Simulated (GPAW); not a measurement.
# Sc (P6_3/mmc) in GPAW: a series of runs

The runs below take Sc through relaxation of cell and atoms, with r4SCAN, PBE+D4.

All numbers are computed with GPAW 26.7.0; they aren't measurements. Logs are shortened: lines on timing, memory, paths and dates and some standing lists are left out, and cuts for length are marked. The log counts tension as positive stress, the text compression.

### 1 The crystal as given

Symmetry: P6_3/mmc, No. 194, hexagonal system. The conventional cell has a = 3.309 Å, b = 3.309 Å, c = 5.273 Å, α = 90.00°, β = 90.00°, γ = 120.00°. Sc (site symmetry -6m2) is surrounded by 12 Sc at 3.26 to 3.31 Å.

### 2 Relaxation of cell and atoms, r4SCAN

run.py

```python
from ase.filters import FrechetCellFilter
from ase.io import write
from ase.optimize import LBFGS
from ase.spacegroup import crystal
from gpaw import GPAW, PW

# Sc 2c
atoms = crystal(['Sc'],
                basis=[[0.6666666667, 0.3333333333, 0.75]],
                spacegroup=194, setting=1,  # P6_3/mmc
                cellpar=[3.309, 3.309, 5.2733, 90.0, 90.0, 120.0],
                primitive_cell=True)

calc = GPAW(mode=PW(600),
            xc='MGGA_X_R4SCAN+MGGA_C_R2SCAN',
            kpts={'size': (7, 7, 4), 'gamma': True},
            occupations={'name': 'fermi-dirac', 'width': 0.05},
            nbands=23,
            convergence={'density': 1e-06, 'energy': 1e-06, 'eigenstates': 1e-10},
            maxiter=150,
            txt='gpaw.txt')
atoms.calc = calc
opt = LBFGS(FrechetCellFilter(atoms), trajectory='relax.traj', logfile='-')
done = opt.run(fmax=0.05, steps=100)
calc.write('gs.gpw')
write('result.traj', atoms)
print('Converged:', done)
print('Cell:', atoms.cell.cellpar().round(4))
print('Volume:', round(atoms.get_volume(), 4))
print(atoms.get_scaled_positions().round(5))
```

Potentials or basis: GPAW PAW data sets (gpaw-data 1.2.1), pw.

Started as:

```
OMP_NUM_THREADS=1 python run.py
```

gpaw.txt:

```text
__  _  _
 | _ |_)|_||  |
 |__||  | ||/\| - 26.7.0

Input parameters:
  mode=PW(ecut=600.0),
  convergence={'density': 1e-06, 'energy': 1e-06, 'eigenstates': 1e-10},
  kpts=MonkhorstPack(size=(7, 7, 4), gamma=True),
  maxiter=150,
  nbands=23,
  occupations=Occupations(name='fermi-dirac', width=0.05),
  xc=XC(name='MGGA_X_R4SCAN+MGGA_C_R2SCAN')

Diagonalizing LCAO Hamiltonian
Converting LCAO to pw mode

           Sc

        Sc

Atoms  # Å, Bohr magnetons
|   | symbol |         x |        y |        z |    initial magnetic moments |
|---|--------|-----------|----------|----------|-----------------------------|
| 0 |     Sc |  1.654500 | 0.955226 | 3.954975 | ( 0.0000,  0.0000,  0.0000) |
| 1 |     Sc | -0.000000 | 1.910452 | 1.318325 | ( 0.0000,  0.0000,  0.0000) |

Unit cell  # Å
| periodic |         x |        y |        z |  lengths |     angles |
|----------|-----------|----------|----------|----------|------------|
|      yes |  3.309000 | 0.000000 | 0.000000 | 3.309000 |  90.000000 |
|      yes | -1.654500 | 2.865678 | 0.000000 | 3.309000 |  90.000000 |
|      yes |  0.000000 | 0.000000 | 5.273300 | 5.273300 | 120.000000 |

Number of symmetries: 12
Symmetry operations  # r_c * U_cc + t_c -> r_c
|    | kind |            matrix            |
|----|------|------------------------------|
|  0 |  σ   |  1, 1, 0,  0,-1, 0,  0, 0, 1 |
|  1 |  S6  |  1, 1, 0, -1, 0, 0,  0, 0,-1 |
|  2 |  E   |  1, 0, 0,  0, 1, 0,  0, 0, 1 |
|  3 |  C2  |  1, 0, 0, -1,-1, 0,  0, 0,-1 |
|  4 |  C2  |  0, 1, 0,  1, 0, 0,  0, 0,-1 |
|  5 |  C3  |  0, 1, 0, -1,-1, 0,  0, 0, 1 |
|  6 |  S6  |  0,-1, 0,  1, 1, 0,  0, 0,-1 |
|  7 |  σ   |  0,-1, 0, -1, 0, 0,  0, 0, 1 |
|  8 |  σ   | -1, 0, 0,  1, 1, 0,  0, 0, 1 |
|  9 |  i   | -1, 0, 0,  0,-1, 0,  0, 0,-1 |
| 10 |  C3  | -1,-1, 0,  1, 0, 0,  0, 0, 1 |
| 11 |  C2  | -1,-1, 0,  0, 1, 0,  0, 0,-1 |
[... 160 lines left out ...]
|          2 |       -23.786 |     2.000 |
|          3 |       -23.441 |     2.000 |
|          4 |       -23.441 |     2.000 |
|          5 |       -23.383 |     2.000 |
|          6 |       -23.383 |     2.000 |
|          7 |       -23.374 |     2.000 |
[... 8 lines left out ...]
|         16 |         8.188 |     0.000 |
|         17 |         8.188 |     0.000 |
|        ... |               |           |
|         22 |        20.191 |     0.000 |

No gap
No difference between direct/indirect transitions

Stress tensor  # eV/Ang^3
|         x |         y |        z |
|-----------|-----------|----------|
| -0.002696 |  0.000000 | 0.000000 |
| -0.000000 | -0.002696 | 0.000000 |
|  0.000000 |  0.000000 | 0.012415 |

Forces  # eV/Ang
|       x |        y |        z |
|---------|----------|----------|
| 0.00000 | -0.00000 | -0.00000 |  # Sc   0
| 0.00000 |  0.00000 |  0.00000 |  # Sc   1

Interpolating wave functions to new cell

           Sc

        Sc

Atoms  # Å, Bohr magnetons
|   | symbol |         x |        y |        z |    initial magnetic moments |
|---|--------|-----------|----------|----------|-----------------------------|
| 0 |     Sc |  1.655297 | 0.955686 | 3.946216 | ( 0.0000,  0.0000,  0.0000) |
| 1 |     Sc | -0.000000 | 1.911372 | 1.315405 | ( 0.0000,  0.0000,  0.0000) |

Unit cell  # Å
| periodic |         x |         y |         z |  lengths |     angles |
|----------|-----------|-----------|-----------|----------|------------|
|      yes |  3.310593 | -0.000000 | -0.000000 | 3.310593 |  90.000000 |
|      yes | -1.655297 |  2.867058 | -0.000000 | 3.310593 |  90.000000 |
|      yes |  0.000000 | -0.000000 |  5.261621 | 5.261621 | 120.000000 |

Number of symmetries: 12
Symmetry operations  # r_c * U_cc + t_c -> r_c
|    | kind |            matrix            |
|----|------|------------------------------|
|  0 |  σ   |  1, 1, 0,  0,-1, 0,  0, 0, 1 |
|  1 |  S6  |  1, 1, 0, -1, 0, 0,  0, 0,-1 |
|  2 |  E   |  1, 0, 0,  0, 1, 0,  0, 0, 1 |
|  3 |  C2  |  1, 0, 0, -1,-1, 0,  0, 0,-1 |
|  4 |  C2  |  0, 1, 0,  1, 0, 0,  0, 0,-1 |
|  5 |  C3  |  0, 1, 0, -1,-1, 0,  0, 0, 1 |
|  6 |  S6  |  0,-1, 0,  1, 1, 0,  0, 0,-1 |
|  7 |  σ   |  0,-1, 0, -1, 0, 0,  0, 0, 1 |
|  8 |  σ   | -1, 0, 0,  1, 1, 0,  0, 0, 1 |
|  9 |  i   | -1, 0, 0,  0,-1, 0,  0, 0,-1 |
| 10 |  C3  | -1,-1, 0,  1, 0, 0,  0, 0, 1 |
| 11 |  C2  | -1,-1, 0,  0, 1, 0,  0, 0,-1 |
[... 159 lines left out ...]
|          2 |       -23.774 |     2.000 |
|          3 |       -23.428 |     2.000 |
|          4 |       -23.428 |     2.000 |
|          5 |       -23.368 |     2.000 |
|          6 |       -23.368 |     2.000 |
|          7 |       -23.358 |     2.000 |
[... 8 lines left out ...]
|         16 |         8.191 |     0.000 |
|         17 |         8.191 |     0.000 |
|        ... |               |           |
|         22 |        20.206 |     0.000 |

No gap
No difference between direct/indirect transitions

Stress tensor  # eV/Ang^3
|         x |         y |        z |
|-----------|-----------|----------|
| -0.002690 |  0.000000 | 0.000000 |
|  0.000000 | -0.002690 | 0.000000 |
|  0.000000 |  0.000000 | 0.011595 |

Forces  # eV/Ang
|        x |        y |        z |
|----------|----------|----------|
|  0.00000 | -0.00000 | -0.00000 |  # Sc   0
| -0.00000 |  0.00000 |  0.00000 |  # Sc   1

Interpolating wave functions to new cell

           Sc

        Sc

Atoms  # Å, Bohr magnetons
|   | symbol |         x |        y |        z |    initial magnetic moments |
|---|--------|-----------|----------|----------|-----------------------------|
| 0 |     Sc |  1.668283 | 0.963183 | 3.815437 | ( 0.0000,  0.0000,  0.0000) |
| 1 |     Sc | -0.000000 | 1.926367 | 1.271812 | ( 0.0000,  0.0000,  0.0000) |

Unit cell  # Å
| periodic |         x |         y |         z |  lengths |     angles |
|----------|-----------|-----------|-----------|----------|------------|
|      yes |  3.336565 | -0.000000 | -0.000000 | 3.336565 |  90.000000 |
|      yes | -1.668283 |  2.889550 |  0.000000 | 3.336565 |  90.000000 |
|      yes | -0.000000 | -0.000000 |  5.087249 | 5.087249 | 120.000000 |

Number of symmetries: 12
Symmetry operations  # r_c * U_cc + t_c -> r_c
|    | kind |            matrix            |
|----|------|------------------------------|
|  0 |  σ   |  1, 1, 0,  0,-1, 0,  0, 0, 1 |
|  1 |  S6  |  1, 1, 0, -1, 0, 0,  0, 0,-1 |
|  2 |  E   |  1, 0, 0,  0, 1, 0,  0, 0, 1 |
|  3 |  C2  |  1, 0, 0, -1,-1, 0,  0, 0,-1 |
|  4 |  C2  |  0, 1, 0,  1, 0, 0,  0, 0,-1 |
|  5 |  C3  |  0, 1, 0, -1,-1, 0,  0, 0, 1 |
|  6 |  S6  |  0,-1, 0,  1, 1, 0,  0, 0,-1 |
|  7 |  σ   |  0,-1, 0, -1, 0, 0,  0, 0, 1 |
|  8 |  σ   | -1, 0, 0,  1, 1, 0,  0, 0, 1 |
|  9 |  i   | -1, 0, 0,  0,-1, 0,  0, 0,-1 |
| 10 |  C3  | -1,-1, 0,  1, 0, 0,  0, 0, 1 |
| 11 |  C2  | -1,-1, 0,  0, 1, 0,  0, 0,-1 |
[... 166 lines left out ...]
|          2 |       -23.625 |     2.000 |
|          3 |       -23.252 |     2.000 |
|          4 |       -23.252 |     2.000 |
|          5 |       -23.175 |     2.000 |
|          6 |       -23.175 |     2.000 |
|          7 |       -23.145 |     2.000 |
[... 8 lines left out ...]
|         16 |         8.214 |     0.000 |
|         17 |         8.214 |     0.000 |
|        ... |               |           |
|         22 |        20.428 |     0.000 |

No gap
No difference between direct/indirect transitions

Stress tensor  # eV/Ang^3
|         x |         y |         z |
|-----------|-----------|-----------|
| -0.000866 | -0.000000 |  0.000000 |
| -0.000000 | -0.000866 | -0.000000 |
|  0.000000 | -0.000000 | -0.007420 |

Forces  # eV/Ang
|        x |        y |        z |
|----------|----------|----------|
|  0.00000 |  0.00000 | -0.00000 |  # Sc   0
| -0.00000 | -0.00000 |  0.00000 |  # Sc   1

Interpolating wave functions to new cell

           Sc

        Sc

Atoms  # Å, Bohr magnetons
|   | symbol |         x |        y |        z |    initial magnetic moments |
|---|--------|-----------|----------|----------|-----------------------------|
| 0 |     Sc |  1.664202 | 0.960828 | 3.860824 | ( 0.0000,  0.0000,  0.0000) |
| 1 |     Sc | -0.000000 | 1.921655 | 1.286941 | ( 0.0000,  0.0000,  0.0000) |

Unit cell  # Å
| periodic |         x |         y |        z |  lengths |     angles |
|----------|-----------|-----------|----------|----------|------------|
|      yes |  3.328405 | -0.000000 | 0.000000 | 3.328405 |  90.000000 |
|      yes | -1.664202 |  2.882483 | 0.000000 | 3.328405 |  90.000000 |
|      yes | -0.000000 | -0.000000 | 5.147765 | 5.147765 | 120.000000 |

Number of symmetries: 12
Symmetry operations  # r_c * U_cc + t_c -> r_c
|    | kind |            matrix            |
|----|------|------------------------------|
|  0 |  σ   |  1, 1, 0,  0,-1, 0,  0, 0, 1 |
|  1 |  S6  |  1, 1, 0, -1, 0, 0,  0, 0,-1 |
|  2 |  E   |  1, 0, 0,  0, 1, 0,  0, 0, 1 |
|  3 |  C2  |  1, 0, 0, -1,-1, 0,  0, 0,-1 |
|  4 |  C2  |  0, 1, 0,  1, 0, 0,  0, 0,-1 |
|  5 |  C3  |  0, 1, 0, -1,-1, 0,  0, 0, 1 |
|  6 |  S6  |  0,-1, 0,  1, 1, 0,  0, 0,-1 |
|  7 |  σ   |  0,-1, 0, -1, 0, 0,  0, 0, 1 |
|  8 |  σ   | -1, 0, 0,  1, 1, 0,  0, 0, 1 |
|  9 |  i   | -1, 0, 0,  0,-1, 0,  0, 0,-1 |
| 10 |  C3  | -1,-1, 0,  1, 0, 0,  0, 0, 1 |
| 11 |  C2  | -1,-1, 0,  0, 1, 0,  0, 0,-1 |
[... 168 lines left out ...]
|          2 |       -23.682 |     2.000 |
|          3 |       -23.320 |     2.000 |
|          4 |       -23.320 |     2.000 |
|          5 |       -23.249 |     2.000 |
|          6 |       -23.249 |     2.000 |
|          7 |       -23.225 |     2.000 |
[... 8 lines left out ...]
|         16 |         8.199 |     0.000 |
|         17 |         8.199 |     0.000 |
|        ... |               |           |
|         22 |        20.338 |     0.000 |

No gap
No difference between direct/indirect transitions

Stress tensor  # eV/Ang^3
|         x |         y |         z |
|-----------|-----------|-----------|
| -0.001089 |  0.000000 |  0.000000 |
| -0.000000 | -0.001089 |  0.000000 |
|  0.000000 |  0.000000 | -0.000551 |

Forces  # eV/Ang
|       x |        y |        z |
|---------|----------|----------|
| 0.00000 |  0.00000 |  0.00000 |  # Sc   0
| 0.00000 | -0.00000 | -0.00000 |  # Sc   1

# Writing to gs.gpw (mode='')
```

Run time: 9.7 min. Hardware: 1 thread of Arm Neoverse V1, shared host; peak memory 0.52 GiB.

What came out:

```
Free energy                            : -20.1081 eV
Relaxed volume                         : 24.69 Å³/atom
Relaxed cell                           : a = 3.328 Å, b = 3.328 Å, c = 5.148 Å, α = 90.00°, β = 90.00°, γ = 120.00°
Space group after relaxing (to 0.05 Å) : P6_3/mmc (No. 194)
Energy gained by relaxing              : 5.3 meV/atom
Ionic steps                            : 4
Pressure after relaxing                : 0.1 GPa
Band gap on the k mesh                 : none (metal or under the smearing width)
```

The path:
```csv
step,energy change (eV),largest force (eV/Å),pressure (GPa),volume (Å³)
1,0.0000,0.0000,-0.38,50.00
2,-0.0017,0.0000,-0.33,49.94
3,-0.0086,0.0000,0.49,49.05
4,-0.0107,0.0000,0.15,49.39
```

Final structure:
```xyz
2
Lattice="3.3284 0.0000 0.0000 -1.6642 2.8825 0.0000 0.0000 0.0000 5.1478" Properties=species:S:1:pos:R:3 pbc="T T T"
Sc    1.6642    0.9608    3.8608
Sc    0.0000    1.9217    1.2869
```

Levels at points of the mesh, in eV from the Fermi level:
```csv
k point,band 9,band 10,band 11,band 12,band 13,band 14
"(0.00, 0.00, 0.00)",-5.43,-1.68,0.58,1.81,1.81,2.07
"(0.00, 0.00, 0.50)",-3.81,-3.81,1.11,1.11,1.71,1.71
```

Caveat: the real-space grid changes only in steps as the cell moves; the PAW data sets were made with another functional, which shifts forces and pressure a little.

### 3 Relaxation of cell and atoms, PBE+D4

run.py

```python
from ase.calculators.mixing import SumCalculator
from ase.filters import FrechetCellFilter
from ase.io import read, write
from ase.optimize import BFGS
from dftd4.ase import DFTD4
from gpaw import GPAW, PW

atoms = read('POSCAR')

calc = GPAW(mode=PW(600),
            xc='PBE',
            kpts={'size': (7, 7, 4), 'gamma': True},
            occupations={'name': 'fermi-dirac', 'width': 0.05},
            nbands=23,
            convergence={'density': 1e-05, 'energy': 1e-05},
            maxiter=150,
            txt='gpaw.txt')
atoms.calc = SumCalculator([calc, DFTD4(method='pbe')])
opt = BFGS(FrechetCellFilter(atoms), trajectory='relax.traj', logfile='-')
done = opt.run(fmax=0.02, steps=40)
calc.write('gs.gpw')
write('result.traj', atoms)
print('Converged:', done)
print('Cell:', atoms.cell.cellpar().round(4))
print('Volume:', round(atoms.get_volume(), 4))
print(atoms.get_scaled_positions().round(5))
```

POSCAR

```
Sc
1.0
    3.3090000000      0.0000000000      0.0000000000
   -1.6545000000      2.8656780611      0.0000000000
    0.0000000000      0.0000000000      5.2733000000
Sc
2
Direct
    0.6666666667      0.3333333333      0.7500000000
    0.3333333333      0.6666666667      0.2500000000
```

Potentials or basis: GPAW PAW data sets (gpaw-data 1.2.1), pw.

Started as:

```
OMP_NUM_THREADS=1 python run.py
```

Wall time 95 s (1 thread of Arm Neoverse V1, shared host); peak memory 0.26 GiB.

The run converged. Its results:

- Free energy: -9.9082 eV
- Relaxed volume: 23.81 Å³/atom
- Relaxed cell: a = 3.285 Å, b = 3.285 Å, c = 5.095 Å, α = 90.00°, β = 90.00°, γ = 120.00°
- Space group after relaxing (to 0.05 Å): P6_3/mmc (No. 194)
- Energy gained by relaxing: 14.5 meV/atom
- Ionic steps: 7
- Pressure after relaxing: -0.1 GPa
- Band gap on the k mesh: none (metal or under the smearing width)
- Dispersion energy per atom: -0.275 eV

Step by step:
| step | energy change (eV) | largest force (eV/Å) | pressure (GPa) | volume (Å³) |
| --- | --- | --- | --- | --- |
| 1 | 0.0000 | 0.0000 | -2.57 | 50.00 |
| 2 | -0.0079 | 0.0005 | -2.16 | 49.58 |
| 3 | -0.0279 | 0.0004 | 0.37 | 47.29 |
| 4 | -0.0282 | 0.0010 | 0.18 | 47.44 |
| 5 | -0.0286 | 0.0000 | -0.02 | 47.61 |
| 6 | -0.0289 | 0.0002 | -0.11 | 47.67 |
| 7 | -0.0290 | 0.0002 | -0.05 | 47.62 |

Final structure:
```
CELL_PARAMETERS angstrom
3.28526 0.00000 0.00000
-1.64263 2.84512 0.00000
0.00000 0.00000 5.09500
ATOMIC_POSITIONS crystal
Sc 0.66667 0.33333 0.74999
Sc 0.33333 0.66667 0.25001
```

Levels at points of the mesh, in eV from the Fermi level:
```tsv
k point	band 9	band 10	band 11	band 12	band 13	band 14
(0.00, 0.00, 0.00)	-5.18	-1.65	0.72	1.65	1.65	1.95
(0.00, 0.00, 0.50)	-3.59	-3.59	1.03	1.03	1.55	1.55
```

Caveat: the real-space grid changes only in steps as the cell moves; pairwise dispersion overbinds metals, which lowers pressure and volume.
